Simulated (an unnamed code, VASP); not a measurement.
# GaP: VASP beside the unnamed code, part 2 of 2

One calculation is typed for both programs; each brings its own data sets. How far apart do they land? The cell is taken from a series of runs on this material, whose earlier steps may have relaxed, scaled, displaced or heated it; both programs get it as it stands.

VASP 6.6.1 and the unnamed code.

So far: The structure; the unnamed code: zone-centre phonons, LDA.

### 3. VASP: zone-centre phonons, LDA

Level of this step: LDA; plane waves and PAW (P, Ga_d) (VASP).

The same cell, functional (in two slightly different forms) and mesh now go to VASP, with its own data sets.

Lines of VASP's logs that name or quote its potential files are left out.

INCAR

```
SYSTEM = GaP
PREC = Accurate
ENCUT = 500
EDIFF = 1E-08
NELM = 120
ISMEAR = 0
SIGMA = 0.01
LREAL = .FALSE.
ALGO = Normal
GGA = PW92
NBANDS = 15
LORBIT = 11
LWAVE = .FALSE.
LCHARG = .FALSE.
ISIF = 2
IBRION = 8
LASPH = .TRUE.
GGA_COMPAT = .FALSE.
EFERMI = MIDGAP
KPAR = 2
```

POSCAR

```
GaP
1.0
    0.0547092263      2.7488246931      2.6469949594
    2.7488246931      0.0547092263      2.6469949594
    2.8035339193      2.8035339193     -0.0000000002
P Ga
1 1
Direct
    0.7527765807      0.7527765807      0.7472234193
    0.9972234193      0.9972234193      0.0027765807
```

KPOINTS

```
Automatic mesh
0
Gamma
12 12 12
0 0 0
```

The projector-augmented-wave data sets are P and Ga_d (LDA family, release 64).

On the command line:

```
> mpirun -np 2 vasp_std
```

Numbers of over 12 decimals in the logs are rounded to 6 here.

Output:

```text
[banner, memory and clock lines left out]
running    2 mpi-ranks, on    1 nodes
 distrk:  each k-point on    1 cores,    2 groups
 distr:  one band on    1 cores,    1 groups

 POSCAR found type information on POSCAR P Ga
 POSCAR found :  2 types and       2 ions
|                                                                             |
|               ----> ADVICE to this user running VASP <----                  |
|                                                                             |
|     You enforced a specific xc type in the INCAR file but a different       |
|     [... a line on the potential file left out ...]
|     I HOPE YOU KNOW WHAT YOU ARE DOING!                                     |
|                                                                             |

 LDA part: xc-table for (Slater(with rela. corr.)+PW92), standard interpolation
 POSCAR, INCAR and KPOINTS ok, starting setup
 FFT: planning ... GRIDC
 FFT: planning ... GRID_SOFT
 FFT: planning ... GRID
 WAVECAR not read
 entering main loop
       N       E                     dE             d eps       ncg     rms          rms(c)
DAV:   1     0.781084319868E+02    0.78108E+02   -0.89434E+03  8687   0.168E+03
DAV:   2    -0.463595972030E+01   -0.82744E+02   -0.79051E+02  9562   0.312E+02
DAV:   3    -0.106485429731E+02   -0.60126E+01   -0.59898E+01 10339   0.680E+01
DAV:   4    -0.107478931135E+02   -0.99350E-01   -0.99320E-01 10597   0.947E+00
DAV:   5    -0.107498939925E+02   -0.20009E-02   -0.20008E-02 10960   0.115E+00    0.437E+00
DAV:   6    -0.104761057365E+02    0.27379E+00   -0.38762E-01 13158   0.110E+01    0.281E+00
DAV:   7    -0.104276936910E+02    0.48412E-01   -0.90665E-02 10996   0.218E+00    0.105E+00
DAV:   8    -0.104230329427E+02    0.46607E-02   -0.12096E-02 10663   0.126E+00    0.197E-01
DAV:   9    -0.104229958128E+02    0.37130E-04   -0.10370E-03 12659   0.422E-01    0.646E-02
DAV:  10    -0.104229942262E+02    0.15866E-05   -0.52345E-05 12720   0.842E-02    0.260E-02
DAV:  11    -0.104230003163E+02   -0.60900E-05   -0.91161E-06 11035   0.430E-02    0.768E-03
DAV:  13    -0.104230001054E+02   -0.12820E-07   -0.12789E-07 11012   0.303E-03    0.292E-04
DAV:  14    -0.104230001052E+02    0.25784E-09   -0.13474E-08  7468   0.160E-03
   1 F= -.10423000E+02 E0= -.10423000E+02  d E =0.000000E+00
 Linear response reoptimize wavefunctions to high precision
DAV:   1    -0.104230001052E+02    0.15461E-10   -0.29167E-09  9376   0.855E-04
DAV:   2    -0.104230001052E+02   -0.32742E-10   -0.36435E-10  5544   0.159E-04
 Linear response DOF=           4
 Linear response progress:
  Degree of freedom:   1/  4
       N       E                     dE             d eps       ncg     rms          rms(c)
RMM:   1    -0.511427215039E-01   -0.51143E-01    0.37712E-03 61287   0.179E+00
RMM:   2    -0.474258096883E-01    0.37169E-02   -0.59445E-03 47604   0.537E-01    0.122E-01
RMM:   3    -0.474754814230E-01   -0.49672E-04   -0.49663E-04 52824   0.172E-01    0.592E-02
RMM:   4    -0.477378095675E-01   -0.26233E-03   -0.74260E-05 51516   0.651E-02    0.112E-02
RMM:   5    -0.477510309986E-01   -0.13221E-04   -0.87812E-06 55319   0.223E-02    0.684E-03
RMM:   6    -0.477342042263E-01    0.16827E-04   -0.16029E-06 51428   0.802E-03    0.389E-03
RMM:   7    -0.477349835324E-01   -0.77931E-06   -0.21077E-07 54702   0.311E-03    0.740E-04
RMM:   8    -0.477326171250E-01    0.23664E-05   -0.32851E-08 52807   0.105E-03    0.158E-04
RMM:   9    -0.477322869217E-01    0.33020E-06   -0.14570E-09 54930   0.321E-04    0.220E-05
RMM:  10    -0.477323664552E-01   -0.79534E-07   -0.66324E-09 53069   0.114E-04    0.668E-06
RMM:  11    -0.477323553922E-01    0.11063E-07   -0.35289E-09 54900   0.448E-05    0.693E-06
RMM:  12    -0.477323621170E-01   -0.67248E-08   -0.28519E-10 51014   0.197E-05    0.349E-07
 first order change of Fermi-energy   0.68391E-04
 force on displaced ion       1 direction 1 :  -9.912   0.502   0.000
 Linear response progress:
  Degree of freedom:   2/  4
       N       E                     dE             d eps       ncg     rms          rms(c)
RMM:   1    -0.506153813552E-01   -0.50615E-01    0.44332E-03 19144   0.177E+00
RMM:   2    -0.472138908415E-01    0.34015E-02   -0.60428E-03 15317   0.521E-01    0.117E-01
RMM:   3    -0.472144100977E-01   -0.51926E-06   -0.49012E-04 16971   0.168E-01    0.571E-02
RMM:   4    -0.474532776022E-01   -0.23887E-03   -0.68165E-05 16602   0.624E-02    0.110E-02
RMM:   5    -0.474704395892E-01   -0.17162E-04   -0.83433E-06 17617   0.217E-02    0.681E-03
RMM:   6    -0.474538618003E-01    0.16578E-04   -0.15934E-06 16657   0.804E-03    0.361E-03
RMM:   7    -0.474545990919E-01   -0.73729E-06   -0.18468E-07 16669   0.331E-03    0.978E-04
RMM:   8    -0.474528883820E-01    0.17107E-05   -0.44521E-08 16894   0.127E-03    0.313E-04
RMM:   9    -0.474523897285E-01    0.49865E-06    0.47708E-10 17802   0.428E-04    0.316E-05
RMM:  10    -0.474523803222E-01    0.94063E-08   -0.59259E-10 17067   0.137E-04    0.298E-05
 first order change of Fermi-energy  -0.13302E+01
 force on displaced ion       1 direction 3 :  -0.000  -0.000  -9.896
 Linear response progress:
  Degree of freedom:   3/  4
       N       E                     dE             d eps       ncg     rms          rms(c)
RMM:   1    -0.167143487084E+00   -0.16714E+00    0.10603E-01 32745   0.859E+00
RMM:   2    -0.165094040954E+00    0.20494E-02   -0.26304E-02 50891   0.144E+00    0.552E-02
RMM:   3    -0.165474753576E+00   -0.38071E-03   -0.37034E-03 53072   0.423E-01    0.411E-02
RMM:   4    -0.165326182240E+00    0.14857E-03   -0.13830E-03 56096   0.172E-01    0.143E-02
RMM:   5    -0.165313989064E+00    0.12193E-04   -0.47660E-05 55581   0.420E-02    0.561E-03
RMM:   6    -0.165317423183E+00   -0.34341E-05   -0.88550E-06 54331   0.150E-02    0.731E-04
RMM:   7    -0.165315790629E+00    0.16326E-05   -0.17275E-08 54924   0.604E-03    0.173E-04
RMM:   8    -0.165315442254E+00    0.34837E-06   -0.13439E-06 56239   0.255E-03    0.408E-05
RMM:   9    -0.165315398937E+00    0.43317E-07   -0.43979E-07 55918   0.107E-03    0.203E-05
RMM:  10    -0.165315299728E+00    0.99209E-07   -0.21703E-07 56161   0.477E-04    0.151E-05
RMM:  11    -0.165315185529E+00    0.11420E-06   -0.18751E-07 55377   0.219E-04    0.468E-06
RMM:  12    -0.165315219615E+00   -0.34086E-07   -0.14940E-07 55812   0.106E-04    0.212E-06
RMM:  13    -0.165315203393E+00    0.16222E-07   -0.20615E-08 54920   0.531E-05    0.149E-06
RMM:  14    -0.165315184620E+00    0.18773E-07    0.35361E-09 55346   0.285E-05    0.108E-06
RMM:  15    -0.165315192098E+00   -0.74776E-08   -0.33966E-09 50473   0.170E-05    0.420E-07
 first order change of Fermi-energy  -0.38549E-05
 force on displaced ion       2 direction 1 :  -9.896   0.499   0.002
 Linear response progress:
  Degree of freedom:   4/  4
       N       E                     dE             d eps       ncg     rms          rms(c)
RMM:   1    -0.166664425210E+00   -0.16666E+00    0.12948E-01 10555   0.868E+00
RMM:   2    -0.164845628277E+00    0.18188E-02   -0.25586E-02 16047   0.142E+00    0.541E-02
RMM:   3    -0.165253496341E+00   -0.40787E-03   -0.43127E-03 17020   0.437E-01    0.402E-02
RMM:   4    -0.165125167398E+00    0.12833E-03   -0.10869E-03 17782   0.151E-01    0.156E-02
RMM:   5    -0.165084257012E+00    0.40910E-04   -0.35790E-05 17942   0.388E-02    0.382E-03
RMM:   6    -0.165087794155E+00   -0.35371E-05   -0.33955E-06 17710   0.137E-02    0.111E-03
RMM:   7    -0.165090850204E+00   -0.30560E-05   -0.69288E-07 17445   0.550E-03    0.172E-04
RMM:   8    -0.165089864980E+00    0.98522E-06   -0.16274E-07 17636   0.237E-03    0.748E-05
RMM:   9    -0.165089119901E+00    0.74508E-06   -0.36296E-08 17589   0.102E-03    0.200E-05
RMM:  10    -0.165089218983E+00   -0.99082E-07   -0.81036E-09 17942   0.454E-04    0.115E-05
RMM:  11    -0.165089219743E+00   -0.75956E-09    0.14857E-09 17686   0.212E-04    0.450E-06
 first order change of Fermi-energy   0.13309E+01
 force on displaced ion       2 direction 3 :  -0.000  -0.000  -9.887
 Linear response finished
```

Parts of OUTCAR (step 3):

```text
ion  position               nearest neighbor table
   1  0.753  0.753  0.747-   2 2.34   2 2.34   2 2.37   2 2.37
   2  0.997  0.997  0.003-   1 2.34   1 2.34   1 2.37   1 2.37

  LATTYP: Found a body centered orthorhombic cell.
 ALAT       =     3.8100546317
 B/A-ratio  =     1.0406138689
 C/A-ratio  =     1.3894787426

 Subroutine GETGRP returns: Found  4 space group operations
 (whereof  4 operations were pure point group operations)

The static configuration has the point symmetry C_2v.

 Found    280 irreducible k-points:

   k-points           NKPTS =    280   k-points in BZ     NKDIM =    280   number of bands    NBANDS=     15

   dimension x,y,z NGX =    28 NGY =   28 NGZ =   30
   dimension x,y,z NGXF=    56 NGYF=   56 NGZF=   60

   ENCUT  =  500.0 eV  36.75 Ry    6.06 a.u.   6.96  6.96  7.23*2*pi/ulx,y,z

   NELECT =      18.0000    total number of electrons

 k-points in reciprocal lattice and weights: Automatic mesh
   0.00000000  0.00000000  0.00000000       0.001
   0.08333333  0.00000000 -0.00000000       0.002
   0.16666667  0.00000000 -0.00000000       0.002
   0.25000000  0.00000000 -0.00000000       0.002
   0.33333333  0.00000000 -0.00000000       0.002
   0.41666667  0.00000000 -0.00000000       0.002
   0.50000000  0.00000000 -0.00000000       0.001
   0.08333333  0.08333333 -0.00000000       0.001
   0.16666667  0.08333333 -0.00000000       0.002
[...]
0.25000000  0.25000000  0.50000000       0.001
  -0.25000000  0.25000000  0.50000000       0.001

 average (electrostatic) potential at core
       1 -84.5142       2 -66.4616

  Total       -0.6512504     -0.6512504      0.0082231     -0.6608597      0.0000000      0.0000000
  in kB      -26.0947694    -26.0947694      0.3294905    -26.4797999      0.0000000      0.0000000
  external PRESSURE =     -17.2866828 kB  Pullay stress =       0.0000000 kB

  energy-cutoff  :      500.00
  volume of cell :       39.99
      direct lattice vectors                 reciprocal lattice vectors
     0.054709226  2.748824693  2.646994959    -0.185589670  0.185589670  0.188893446
     2.748824693  0.054709226  2.646994959     0.185589670 -0.185589670  0.188893446
     2.803533919  2.803533919 -0.000000000     0.178346335  0.178346335 -0.188893446

 POSITION                                       TOTAL-FORCE (eV/Angst)
 -----------------------------------------------------------------------------------
      4.20530      4.20530      3.98519        -0.000000     -0.000000     -0.000090
      2.80353      2.80353      5.27929         0.000000      0.000000      0.000090
 -----------------------------------------------------------------------------------
    total drift:                               -0.000001     -0.000001     -0.000312

 Eigenvectors and eigenvalues of the dynamical matrix
 ----------------------------------------------------

   1 f  =   10.890876 THz    68.429394 2PiTHz  363.280529 cm-1    45.041025 meV
             X         Y         Z           dx          dy          dz
      4.205301  4.205301  3.985192     0.588553   -0.588553    0.000000
      2.803534  2.803534  5.279291    -0.391925    0.391925   -0.000000

   2 f  =   10.618100 THz    66.715488 2PiTHz  354.181684 cm-1    43.912912 meV
             X         Y         Z           dx          dy          dz
      4.205301  4.205301  3.985192    -0.000000   -0.000000    0.832228
      2.803534  2.803534  5.279291     0.000000    0.000000   -0.554433

   3 f  =   10.353104 THz    65.050473 2PiTHz  345.342386 cm-1    42.816980 meV
             X         Y         Z           dx          dy          dz
      4.205301  4.205301  3.985192    -0.588520   -0.588520   -0.000000
      2.803534  2.803534  5.279291     0.391975    0.391975    0.000000

   4 f/i=    0.002300 THz     0.014454 2PiTHz    0.076736 cm-1     0.009514 meV
             X         Y         Z           dx          dy          dz
      4.205301  4.205301  3.985192     0.000000    0.000000    0.554433
      2.803534  2.803534  5.279291     0.000000    0.000000    0.832228

   5 f/i=    0.003450 THz     0.021678 2PiTHz    0.115082 cm-1     0.014268 meV
             X         Y         Z           dx          dy          dz
      4.205301  4.205301  3.985192    -0.391975   -0.391975    0.000000
      2.803534  2.803534  5.279291    -0.588520   -0.588520    0.000000

   6 f/i=    0.004551 THz     0.028597 2PiTHz    0.151817 cm-1     0.018823 meV
             X         Y         Z           dx          dy          dz
      4.205301  4.205301  3.985192     0.391925   -0.391925    0.000000
      2.803534  2.803534  5.279291     0.588553   -0.588553    0.000000

 ELASTIC MODULI CONTR FROM IONIC RELAXATION (kBar)
 Direction    XX          YY          ZZ          XY          YZ          ZX
 --------------------------------------------------------------------------------
 XX          -3.0393     -3.0393     -4.4805     24.4886      0.0000     -0.0000
 YY          -3.0393     -3.0393     -4.4805     24.4886     -0.0000      0.0000
 ZZ          -4.4805     -4.4805     -6.6053     36.1013      0.0000      0.0000
 XY          24.4886     24.4886     36.1013   -197.3134      0.0000      0.0000
 YZ           0.0000     -0.0000      0.0000      0.0000   -198.1945     48.5240
 ZX          -0.0000      0.0000      0.0000      0.0000     48.5240   -182.1447
 --------------------------------------------------------------------------------
```

### 4. Comparison

Known differences besides the potentials themselves: fixed occupations in the unnamed code, narrow Gaussian smearing in VASP; the cutoff is 420 eV in the unnamed code and 500 eV in VASP; VASP's log shows a relativistic correction to its local exchange, the unnamed code's none. Total energies have different zeros and are not compared.

Compared:

```
             quantity  unnamed  VASP  difference
optical mode 1 (cm⁻¹)   345.7  345.3     +0.09 %
optical mode 2 (cm⁻¹)   354.5  354.2     +0.09 %
optical mode 3 (cm⁻¹)   363.9  363.3     +0.16 %
```

Modes are paired by rising frequency, not by their patterns, so a pair may set unlike modes beside each other; they are those without the splitting of longitudinal modes.

### 5. Outcome

| Quantity | Value |
| --- | --- |
| r.m.s. difference of the optical zone-centre modes, each program's sorted by frequency (zone-centre phonons, LDA) | 0.43 cm⁻¹ |

**Reading.** The r.m.s. difference of the optical zone-centre modes, each program's sorted by frequency is 0.43 cm⁻¹ (zone-centre phonons, LDA). How closely two codes agree says nothing of how well the functional describes the real material.

[Lines on the potential files, build, host, timing and source positions are cut from VASP's logs without a mark.]

[Logs are printed without paths, hosts, clocks, repeated set-up lines and the standing remarks that a program may print on its own settings, such as how far it seeks lower states.]

[Hosts, paths, dates, database ids (printed as entryN), source tags and the programs' standing remarks are cut or masked in the printed files.]

[VASP runs that did not converge can be left out without a line of their own.]
